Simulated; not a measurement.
**Relaxing CaGaN**

These are results of an electronic-structure code, DFT PBEsol, scalar-relativistic, plane waves, PAW, not measurements. Cutoff 420 eV, Γ-centred k mesh, Gaussian smearing, no spin polarisation in the final step.

The start is a database structure of CaGaN, space group P4/nmm (No. 129).

```
CELL_PARAMETERS angstrom
3.57000 0.00000 0.00000
0.00000 3.57000 0.00000
0.00000 0.00000 7.55800
ATOMIC_POSITIONS crystal
Ca 0.00000 0.50000 0.65030
Ca 0.50000 0.00000 0.34970
Ga 0.00000 0.50000 0.08390
Ga 0.50000 0.00000 0.91610
N 0.00000 0.50000 0.33000
N 0.50000 0.00000 0.67000
```

Steps on the 10×10×6 mesh (6 atoms). 5 of 9 steps are shown, and the free energy counts from the last. Trial steps that were taken back and renewals of the plane-wave basis can be among the rows.

| step | ΔF (meV/atom) | V (Å³/atom) | P (GPa) | largest force component (eV/Å) |
| --- | --- | --- | --- | --- |
| 1 | 5.1 | 16.05 | -2.79 | 0.159 |
| 2 | 2.0 | 15.31 | 1.05 | 0.346 |
| 3 | -0.4 | 15.49 | 0.15 | 0.139 |
| 7 | 0.0 | 15.54 | -0.06 | 0.001 |
| 9 | 0.0 | 15.53 | 0.00 | 0.000 |

A final relaxation ran on a 10×10×6 mesh. The relaxed crystal, P4/nmm (No. 129):

```cif
data_structure
_symmetry_space_group_name_H-M 'P4/nmm:1'
_symmetry_Int_Tables_number 129
_cell_length_a 3.5341
_cell_length_b 3.5341
_cell_length_c 7.4620
_cell_angle_alpha 90.000
_cell_angle_beta 90.000
_cell_angle_gamma 90.000
_cell_volume 93.20
loop_
_atom_site_label
_atom_site_type_symbol
_atom_site_symmetry_multiplicity
_atom_site_Wyckoff_symbol
_atom_site_fract_x
_atom_site_fract_y
_atom_site_fract_z
_atom_site_occupancy
Ca1 Ca 2 c 0.00000 0.50000 0.64896 1
Ga1 Ga 2 c 0.00000 0.50000 0.08172 1
N1 N 2 c 0.00000 0.50000 0.32916 1
```

- Volume per atom: 15.53 Å³
- Density: 4.41 g/cm³
- Energy over the elements: -0.80 eV/atom
- Gap on the 10×10×6 mesh: 0 eV (a metal)

Formation energies are uncorrected and refer to the elements' standard structures at the same level (N₂ as a molecule).

The final run used a 10×10×6 mesh on its 6-atom cell and 0.10 eV smearing. The k mesh leaves about 4 meV/atom of noise in metals.

Symmetry constrained the relaxation, so the result can be a saddle point.

Cost: 2 runs of about 2.7 core-minutes in all, on Arm Neoverse V1 (shared hosts).